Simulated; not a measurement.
# GdNi (Cmcm): settings compared

Aim: see how the results for GdNi move with the level of theory and the settings. Levels: PBEsol+D3(BJ), PBEsol+D4, RPBE+D3(BJ). Tasks: relaxation of cell and atoms.

All numbers are computed with an electronic-structure code; they aren't measurements. Logs are shortened: lines on timing, memory, paths and dates and some standing lists are left out, and cuts for length are marked.

## Step 1: Starting point

Symmetry: Cmcm, No. 63, orthorhombic system. The conventional cell has a = 3.778 Å, b = 10.365 Å, c = 4.221 Å, α = 90.00°, β = 90.00°, γ = 90.00°. Gd (site symmetry m2m) has 7 Ni at 2.90 to 2.99 Å as nearest neighbours. Around Ni (site symmetry m2m) lie 2 Ni at 2.58 Å and 6 Gd at 2.90 to 2.92 Å.

## Step 2: Relaxation of cell and atoms, PBEsol+D3(BJ), collinear spin, ferromagnetic start

Contents of input.yaml:

```yaml
crystal:
  lattice:
    - [1.889, -5.1825, 0.0]
    - [1.889, 5.1825, 0.0]
    - [0.0, 0.0, 4.221]
  atoms:
    - { symbol: Gd, position: [0.14, 0.86, 0.75], spin: 7.0 }
    - { symbol: Gd, position: [0.86, 0.14, 0.25], spin: 7.0 }
    - { symbol: Ni, position: [0.428, 0.572, 0.75], spin: 1.0 }
    - { symbol: Ni, position: [0.572, 0.428, 0.25], spin: 1.0 }
hamiltonian:
  xc: pbesol
  pseudopotentials: { kind: paw }
  dispersion: d3bj
magnetization:
  spin_polarized: true
kpoints:
  mp_grid: { grid: [8, 8, 6] }
scf:
  occupations: { method: fermi_dirac, width: 0.05 }
output:
  forces: true
  stress: true
  write_density: true
  write_potential: true
  elf: true
  volumetric_format: npy
relax:
  f_tol: 0.01
  max_steps: 40
  cell: { stress_tol: 0.05 }
```

Potentials or basis: built-in PAW.

Run with:

```console
> dft run input.yaml --threads 2 --pin off --max-ram 5632MiB --backend cpu --events-out ev --progress --plain --runs-dir out
```

Log:

```text
Warning: RAYON_NUM_THREADS=2 ignored (pool sized by the plan → 2); use --threads N
Engine: dft, x86_64-unknown-linux-gnu
Pseudopotentials: kind: paw
Pseudopotential: Gd, paw, valence charge 18, recommended cutoff 420 eV (normal), Gd.paw
Pseudopotential: Ni, paw, valence charge 18, recommended cutoff 420 eV (normal), Ni.paw
Functional definition: PBEsol
  exchange = pbesol_x
  correlation = pbesol_c
Crystal: 4 atoms, lattice volume = 82.645 Å³
Basis set: ecut = 420 eV, 1637 PW (Γ), exchange–correlation on 80×80×60 points (8 copies of the dense FFT grid, shifted against one another)
Bands: 53, of which v1, the nominal top of the filled ones, is band 36 counted from 1 (35 counted from 0)
Symmetry: 8 space group operations
Space group: Cmcm (ITA 63), of the structure as read, at distance tolerance 4.4e-5 Å
Magnetic group: BNS 63.457 (UNI 555), of the structure as read, at distance tolerance 4.4e-5 Å
k-points: 84 of 384
Non-local potential: Gd, projectors of the file, l = 0: 3, l = 1: 2, l = 2: 2, l = 3: 3
Non-local potential: Ni, projectors of the file, l = 0: 3, l = 1: 2, l = 2: 3, l = 3: 1
PAW form: soft (Blöchl's): semilocal exchange-correlation on the pseudo side does not see the compensation charge
PAW frozen core: Gd, regenerated for the run's functional, and the local potential with it (the file was generated under x = pbe(κ = 0.804, μ = 0.2195149727645171), c = pbe(β = 0.06672455060314922))
PAW frozen core: Ni, regenerated for the run's functional, and the local potential with it (the file was generated under x = pbe(κ = 0.804, μ = 0.2195149727645171), c = pbe(β = 0.06672455060314922))
PAW one-centre angular grid: Gd, 590 points (default); XC on 64 Gauss nodes
PAW one-centre angular grid: Ni, 590 points (default); XC on 64 Gauss nodes
Initial density: superposition of atomic densities (chi_scale 0.1, normalization cell)
Starting moments: Σ|m| = 16 μB on 4 of 4 sites
Initial wavefunctions: pseudopotential atomic-orbital guess
Functional: x = pbesol(κ = 0.804, μ = 0.12345679012345678), c = pbesol(β = 0.046)
iter 1 solved again at ethr=2.92e-3 eV; its pass at ethr=3.10e-3 eV (dr2=2.10e0 eV) is discarded
SCF iter   1: F=—  HF=-30065.821299 eV  |F-HF|=—  |Δ(HF+E_count)|=         —  Δρ=4.04e-2 (↑2.41e-2 ↓4.04e-2)  dr2=2.11e0  dr2_m=5.82e-1  M=15.028 μB ∫|m|=15.031 μB  β_m=0.30  ethr=2.92e-3  ⟨swp⟩=1.1  Hψ=39607  notcnv=0
Mixer restart at iter 1: flushing history
preconditioner: auto → Kerker (q_TF=auto, 2.666 Å⁻¹)  [metal: Δε(μ)=0.001 eV  Ē_g=9.127 eV  σ=0.050 eV  W_gap=0.00  n_scr=26 (ndim 8)  ℏωp=29.5 eV  f_vac=0.000  D(μ)=3.79/eV (n_scr^D=38)]
spin=Collinear: Kerker preconditioning applied to the charge; magnetization (m = ρ↑ − ρ↓) channel mixes plain (no charge-response kernel on spin).
SCF iter   2: F=—  HF=-30066.753395 eV  |F-HF|=—  |Δ(HF+E_count)|=   9.32e-1  Δρ=4.77e-2 (↑1.48e-2 ↓4.77e-2)  dr2=2.74e0  dr2_m=6.35e-1  M=14.842 μB ∫|m|=14.847 μB  β_m=0.65  ethr=2.92e-3  ⟨swp⟩=2.2  Hψ=11736  notcnv=0
SCF iter   3: F=—  HF=-30068.741562 eV  |F-HF|=—  |Δ(HF+E_count)|=    1.99e0  Δρ=3.82e-2 (↑1.69e-2 ↓3.82e-2)  dr2=1.81e0  dr2_m=5.02e-1  M=14.622 μB ∫|m|=14.631 μB  β_m=0.34  ethr=2.92e-3  ⟨swp⟩=3.6  Hψ=17714  notcnv=0  defer=165
SCF iter   4: F=—  HF=-30069.288152 eV  |F-HF|=—  |Δ(HF+E_count)|=   5.47e-1  Δρ=1.80e-2 (↑1.59e-2 ↓1.80e-2)  dr2=5.28e-1  dr2_m=1.64e-1  M=14.493 μB ∫|m|=14.497 μB  β_m=0.65  ethr=2.52e-3  ⟨swp⟩=3.0  Hψ=14393  notcnv=0  defer=446
SCF iter   5: F=—  HF=-30068.866115 eV  |F-HF|=—  |Δ(HF+E_count)|=   4.22e-1  Δρ=1.98e-2 (↑1.98e-2 ↓1.76e-2)  dr2=7.74e-1  dr2_m=7.72e-3  M=14.349 μB ∫|m|=14.523 μB  β_m=0.76  ethr=7.33e-4  ⟨swp⟩=3.8  Hψ=19872  notcnv=0  defer=428
SCF iter   6: F=—  HF=-30069.253514 eV  |F-HF|=—  |Δ(HF+E_count)|=   3.87e-1  Δρ=1.77e-2 (↑1.77e-2 ↓1.54e-2)  dr2=6.74e-1  dr2_m=4.37e-3  M=14.391 μB ∫|m|=14.533 μB  β_m=0.88  ethr=7.33e-4  ⟨swp⟩=2.8  Hψ=16313  notcnv=0  defer=393
SCF iter   7: F=—  HF=-30069.291502 eV  |F-HF|=—  |Δ(HF+E_count)|=         —  Δρ=2.52e-3 (↑7.31e-4 ↓2.52e-3)  dr2=7.11e-3  dr2_m=1.72e-3  M=14.408 μB ∫|m|=14.564 μB  β_m=0.88  ethr=7.33e-4  ⟨swp⟩=2.5  Hψ=13590  notcnv=0  defer=393
Mixer restart at iter 7: flushing history
SCF iter   8: F=—  HF=-30069.295125 eV  |F-HF|=—  |Δ(HF+E_count)|=   3.62e-3  Δρ=4.02e-3 (↑4.02e-3 ↓3.47e-3)  dr2=2.60e-2  dr2_m=1.04e-4  M=14.416 μB ∫|m|=14.563 μB  β_m=0.88  ethr=9.88e-6  ⟨swp⟩=2.0  Hψ=18776  notcnv=0  defer=391
SCF iter   9: F=—  HF=-30069.292072 eV  |F-HF|=—  |Δ(HF+E_count)|=   3.05e-3  Δρ=1.59e-3 (↑1.57e-3 ↓1.59e-3)  dr2=5.98e-3  dr2_m=1.32e-5  M=14.418 μB ∫|m|=14.571 μB  β_m=0.72  ethr=9.88e-6  ⟨swp⟩=2.0  Hψ=17416  notcnv=0  defer=385
SCF iter  10: F=—  HF=-30069.291054 eV  |F-HF|=—  |Δ(HF+E_count)|=   1.02e-3  Δρ=6.17e-4 (↑6.17e-4 ↓5.98e-4)  dr2=8.34e-4  dr2_m=4.64e-6  M=14.420 μB ∫|m|=14.573 μB  β_m=0.68  ethr=8.31e-6  ⟨swp⟩=1.7  Hψ=9912  notcnv=0  defer=385
SCF iter  11: F=—  HF=-30069.290858 eV  |F-HF|=—  |Δ(HF+E_count)|=   1.96e-4  Δρ=1.15e-4 (↑1.15e-4 ↓7.48e-5)  dr2=2.03e-5  dr2_m=7.71e-7  M=14.422 μB ∫|m|=14.574 μB  β_m=0.69  ethr=1.16e-6  ⟨swp⟩=2.4  Hψ=13197  notcnv=0  defer=385
[... 114 lines left out ...]
basis re-selected at this cell: Δ(F+E_penalty+E_count) = +2.099e-3 eV, ΔP = +0.000 GPa vs the last step (what re-selecting the basis moved, of the pressure what is left beyond the Pulay correction that the steps carried, after the strain that the cell walked since its last selection, with what the two solves' SCF thresholds leave and, on support functions, any second-order correction that the steps lacked; it is no measure of the basis error at this ecutwfc). The dense FFT grid was sized anew with the basis: this SCF ran on 36×36×30 points, the steps before it on 40×40×30, so part of this shift can come from that change (see relax.cell in the input reference). This SCF's stress stands 3.79e-2 GPa from its target on what of the cell is left free (relax.cell.stress_tol is 5.00e-2 GPa) and its largest allowed force component is 5.52e-3 eV/Å (relax.f_tol is 1.00e-2 eV/Å): within both
SCF converged after 12 iterations
Magnetization: 14.3840 μB (43.1920 up, 28.8080 down)
Absolute magnetization: 14.4669 μB (∫|ρ↑−ρ↓|, with the PAW one-centre terms)
Spin contamination: 0.0489 ħ² per cell (⟨S²⟩ above its minimum at these occupations)
Per-site moments (μB) at R_I (Å): [(6.9593121881068845, 1.1501540128870782), (6.959312188106886, 1.1501540128870782), (-0.00904549906028472, 1.047131291975538), (-0.009045499060285681, 1.047131291975538)]
Free energy (F): -30069.530778 eV
Harris-Foulkes:  -30069.530778 eV  (|F-HF|=3.64e-12)
Internal energy: -30069.507149 eV  (E = F + TS)
E sigma→0 (E₀):  -30069.518963 eV
Entropy (-TS):   -0.023629 eV (-5.907 meV/atom)
Fermi energy:    16.412999 eV
--- Per-component energies (eV) ---
  E_band       = -524.771174
  E_kinetic    = 1386.430971
  E_local      = -11886.663289  (includes V_loc(G=0)·N_el)
  E_nonlocal   = 1860.328644
  E_hartree    = 5056.037843
  E_xc         = -635.688651
  E_vxc        = -728.091980  (∫ρ·V_xc dr)
  E_paw        = -15888.776248  (= ΣΔE_a)
  E_vpaw       = -1268.852145  (= ΣTr[D̂ρ^β])
  E_aug_tail   = 0.000950  (compensation charges beyond the density's cutoff)
  E_ewald      = -9960.793834
  E_disp       = -2.100454  (pairwise vdW)
  E_core_change = 1.716919  (= ΣΔE_core)
  E_smearing   = -0.023629  (= −TS)
  E_closure    = -0.000000  (closes the sum)
  Σ components = -30069.530778   (vs F -30069.530778, Δ=0.00e0)
--- Forces (eV/Å), atoms counted from 1 ---
  atom   1  Gd     0.00000000    -0.00010352     0.00000000
  atom   2  Gd     0.00000000     0.00010352     0.00000000
  atom   3  Ni     0.00000000     0.00552314     0.00000000
  atom   4  Ni     0.00000000    -0.00552314     0.00000000
  max |Σ_I F_I| component: 0.00e0 eV/Å
--- Stress (GPa, compression-positive) ---
       -0.016924       0.000000       0.000000
        0.000000       0.013583       0.000000
        0.000000       0.000000       0.037856
  P = ⅓ Tr σ = 0.0115 GPa (0.115 kbar)
--- Band table (eV; the first three rows and the last of 168) ---
  k-point 0 ↑: bands = ["-86.3763", "-86.3675", "-46.9616", "-46.9514", "-46.9249", "-46.9103", "-46.9012", "-46.9012", "-28.1307", "-28.0301", "-5.9853", "-5.7578", "-5.4621", "-5.3290", "-5.3109", "-5.3041", "9.7621", "12.2164", "12.2368", "12.2565", "12.2736", "12.2916", "12.3126", "12.3378", "12.3585", "12.3650", "12.3774", "12.4040", "12.4056", "12.4081", "12.4278", "12.6889", "13.2709", "13.4818", "13.5369", "13.9910", "14.4994", "14.7352", "14.9283", "14.9383", "15.0223", "15.1778", "17.2557", "17.4326", "17.7169", "18.3253", "18.7625", "19.0085", "19.8380", "20.3796", "21.5423", "21.8331", "22.2121"]
  k-point 1 ↑: bands = ["-86.3757", "-86.3681", "-46.9620", "-46.9529", "-46.9223", "-46.9097", "-46.9021", "-46.9018", "-28.1229", "-28.0358", "-5.9402", "-5.7631", "-5.4528", "-5.3768", "-5.3475", "-5.3374", "10.1224", "12.2216", "12.2317", "12.2682", "12.2784", "12.3045", "12.3204", "12.3233", "12.3598", "12.3600", "12.3955", "12.4028", "12.4086", "12.4117", "12.4153", "12.8127", "13.0789", "13.6673", "13.9748", "14.0547", "14.3773", "14.6393", "14.8937", "14.9772", "15.0999", "15.1278", "16.8073", "17.4022", "17.7688", "17.9929", "18.1349", "18.7995", "19.6309", "21.2072", "21.4554", "21.7077", "22.5804"]
  k-point 2 ↑: bands = ["-86.3741", "-86.3697", "-46.9619", "-46.9564", "-46.9162", "-46.9080", "-46.9048", "-46.9035", "-28.1024", "-28.0521", "-5.8187", "-5.7540", "-5.5247", "-5.4665", "-5.4275", "-5.3609", "11.0821", "12.2212", "12.2269", "12.2916", "12.2998", "12.3012", "12.3290", "12.3537", "12.3576", "12.3583", "12.3685", "12.3811", "12.4031", "12.4360", "12.4434", "12.9011", "13.1506", "13.8694", "14.0997", "14.2427", "14.3274", "14.3854", "14.8184", "15.0651", "15.1928", "15.6469", "15.7482", "17.2539", "17.3935", "17.5820", "17.8086", "18.1590", "19.7691", "21.0158", "21.8203", "22.0768", "23.3941"]
  k-point 83 ↓: bands = ["-86.3962", "-86.3962", "-46.9865", "-46.9865", "-46.9366", "-46.9366", "-46.9239", "-46.9239", "-25.0132", "-25.0132", "-3.9202", "-3.9202", "-3.1212", "-3.1212", "-2.9829", "-2.9829", "13.2872", "13.2872", "13.8366", "13.8366", "13.9936", "13.9936", "14.1251", "14.1251", "14.7128", "14.7128", "14.8798", "14.8798", "16.1528", "16.1528", "17.3882", "17.3882", "17.4023", "17.4023", "17.5122", "17.5122", "17.5130", "17.5130", "17.6141", "17.6141", "17.7011", "17.7011", "17.7061", "17.7061", "19.1044", "19.1044", "19.5858", "19.5858", "20.9816", "20.9816", "21.5020", "21.5020", "23.2630"]
--- Relaxed structure (6 steps of the walk, 6 accepted, 1 SCFs on fresh bases) ---
  F+E_penalty+E_count = -30069.53077777 eV   max|allowed force component| = 5.523e-3 eV/Å   (the final SCF, on the basis selected at the relaxed cell)
  cell:  # Å, volume = 73.9073 Å³
    - [1.8042225994087717, -4.95624716977143, 0.0]
    - [1.8042225994087717, 4.95624716977143, 0.0]
    - [0.0, 0.0, 4.132515207334388]
  atoms:
    - { symbol: Gd, position: [0.14007623595405716, 0.8599237640459431, 0.75] }
    - { symbol: Gd, position: [0.8599237640459431, 0.14007623595405716, 0.25] }
    - { symbol: Ni, position: [0.42561712208514724, 0.5743828779148528, 0.75] }
    - { symbol: Ni, position: [0.5743828779148528, 0.42561712208514724, 0.25] }
```

Wall time 63 s (2 threads of AMD EPYC 9R45 (Zen 5), shared host); peak memory 0.86 GiB.

What came out:

```yaml
Free_energy: -30069.5308 eV
Relaxed_volume: 18.48 Å³/atom
Relaxed_cell: a = 5.274 Å, b = 5.274 Å, c = 4.133 Å, α = 90.00°, β = 90.00°, γ = 139.99°
Space_group_after_relaxing_to_0.05_Å: Cmcm (No. 63)
Energy_gained_by_relaxing: 60.0 meV/atom
Ionic_steps: 7
Pressure_after_relaxing: 0.0 GPa
Largest_force_after_relaxing: 0.006 eV/Å
Band_gap_on_the_k_mesh: none (metal or under the smearing width)
Net_moment: 14.38 μB per cell
Absolute_moment: 14.47 μB per cell
Site_moments: Gd +6.96; Ni -0.01 μB
```

Forces in eV/Å, atoms in the order of the input:
```
Gd   0.000  0.000  0.000
Gd   0.000  0.000  0.000
Ni   0.000  0.006  0.000
Ni   0.000 -0.006  0.000
```

The path:
| step | energy change (eV) | largest force (eV/Å) | volume (Å³) |
| --- | --- | --- | --- |
| 1 | 0.0000 | 0.2267 | 82.65 |
| 2 | -0.2202 | 0.1457 | 71.82 |
| 3 | -0.2385 | 0.1418 | 74.19 |
| 4 | -0.2402 | 0.0744 | 74.25 |
| 5 | -0.2419 | 0.0087 | 73.94 |
| 6 | -0.2420 | 0.0055 | 73.91 |
| 7 | -0.2399 | 0.0055 | 73.91 |

Final structure:
```
CELL_PARAMETERS angstrom
1.80422 -4.95625 0.00000
1.80422 4.95625 0.00000
0.00000 0.00000 4.13252
ATOMIC_POSITIONS crystal
Gd 0.14008 0.85992 0.75000
Gd 0.85992 0.14008 0.25000
Ni 0.42562 0.57438 0.75000
Ni 0.57438 0.42562 0.25000
```

Levels at points of the mesh, in eV from the Fermi level:
Spin up:
```csv
k point,band 40,band 41,band 42,band 43,band 44,band 45,band 46,band 47
"(0.00, 0.00, 0.00)",-1.47,-1.39,-1.24,0.84,1.02,1.30,1.91,2.35
"(0.00, 0.00, -0.50)",-1.44,-1.30,-1.30,0.29,0.29,1.02,1.02,1.25
"(0.00, -0.50, 0.00)",-1.35,-1.27,-1.22,-0.65,-0.56,0.70,0.75,1.59
"(0.00, -0.50, -0.50)",-1.45,-1.22,-1.22,0.28,0.28,0.67,0.67,1.21
"(-0.50, -0.50, 0.00)",-1.54,-1.46,-1.38,0.24,0.89,0.97,2.13,2.38
"(-0.50, -0.50, -0.50)",-1.79,-1.48,-1.48,-0.33,-0.33,1.96,1.96,2.30
```
Spin down:
```csv
k point,band 27,band 28,band 29,band 30,band 31,band 32
"(0.00, 0.00, 0.00)",-1.42,-1.40,0.62,0.85,0.87,0.98
"(0.00, 0.00, -0.50)",-1.29,-1.29,0.44,0.44,0.95,0.95
"(0.00, -0.50, 0.00)",-1.32,-1.27,-0.36,-0.22,0.31,0.63
"(0.00, -0.50, -0.50)",-1.21,-1.21,0.49,0.49,0.73,0.73
"(-0.50, -0.50, 0.00)",-1.52,-1.43,0.47,0.65,0.73,0.96
"(-0.50, -0.50, -0.50)",-1.53,-1.53,-0.26,-0.26,0.98,0.98
```

Caveat: the plane-wave basis is chosen anew once the cell has moved, so the energies of steps on either side of that aren't comparable; spin-orbit coupling is left out, which moves the levels of the heavy elements; the volume moved by -11 % from the deposited cell, more than functionals usually miss; without U or exact exchange the f levels are misplaced, which can shift volumes; pairwise dispersion overbinds metals, which lowers pressure and volume; the PAW data sets come from PBE, with cores solved anew for the run's functional, which leaves a small shift of forces and pressure.

[end of part 1 of 2]
